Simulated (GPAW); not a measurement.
Wanted: an ASE script for a GPAW 26.7.0 run.

| Item | Value |
| --- | --- |
| Task | single point |
| Functional | PBE |
| Potentials or basis | GPAW PAW data sets (gpaw-data 1.2.1) |
| Cutoff | 800 eV |
| Basis | pw |
| k mesh | 7 × 7 × 4 |
| Occupations | fermi-dirac, width 0.05 eV |
| Spin | no spin polarisation |
| Maxiter | 150 |

MgSe:

```xyz
4
Lattice="4.2215 0.0000 0.0000 -2.1107 3.6559 0.0000 0.0000 0.0000 6.8167" Properties=species:S:1:pos:R:3 pbc="T T T"
Se   -0.0322    2.4457    2.5576
Se    2.1003    1.1836    5.9392
Mg   -0.0158    2.4243    6.7987
Mg    2.1149    1.2473    3.4148
```

The cell comes from a database or a generator and needn't be the stable form of this composition.

The cell isn't the ideal one: atoms moved at random, drawn with an rms of 0.05 Å.

One way to write it, as run:

run.py

```python
from ase import Atoms
from ase.dft.bandgap import bandgap
from ase.io import write
from ase.units import GPa
from gpaw import GPAW, PW

atoms = Atoms(['Se', 'Se', 'Mg', 'Mg'],
              cell=[[4.2214672133, 0.0, 0.0],
                    [-2.1107336067, 3.655897848, 0.0],
                    [0.0, 0.0, 6.81671783]],
              scaled_positions=[[0.326858, 0.668967, 0.375195],
                                [0.659413, 0.323758, 0.871267],
                                [0.327806, 0.663108, 0.997355],
                                [0.67157, 0.341181, 0.500938]],
              pbc=True)

calc = GPAW(mode=PW(800),
            xc='PBE',
            kpts={'size': (7, 7, 4), 'gamma': True},
            occupations={'name': 'fermi-dirac', 'width': 0.05},
            nbands=28,
            convergence={'density': 1e-05, 'energy': 1e-05},
            maxiter=150,
            txt='gpaw.txt')
atoms.calc = calc
energy = atoms.get_potential_energy()
forces = atoms.get_forces()
stress = atoms.get_stress()
calc.write('gs.gpw')
write('result.traj', atoms)
print(f'Energy: {energy:.6f} eV')
print('Forces (eV/A):')
print(forces.round(4))
print('Stress (GPa):', (stress / GPa).round(3))
print('Fermi level:', round(calc.get_fermi_level(), 4), 'eV')
print(f'Gap: {bandgap(calc)[0]:.4f} eV, direct: {bandgap(calc, direct=True)[0]:.4f} eV')
```

Potentials or basis: GPAW PAW data sets (gpaw-data 1.2.1), pw.

Launch:

```sh
$ OMP_NUM_THREADS=1 python run.py
```

Results of the run:

```
Pressure               : 1.2 GPa
Largest force          : 0.353 eV/Å
Band gap on the k mesh : 2.68 eV, direct
```

It took 4.4 min on 1 thread of Intel(R) Xeon(R) Processor @ 2.70GHz, with other jobs on the host, peak memory 0.55 GiB.
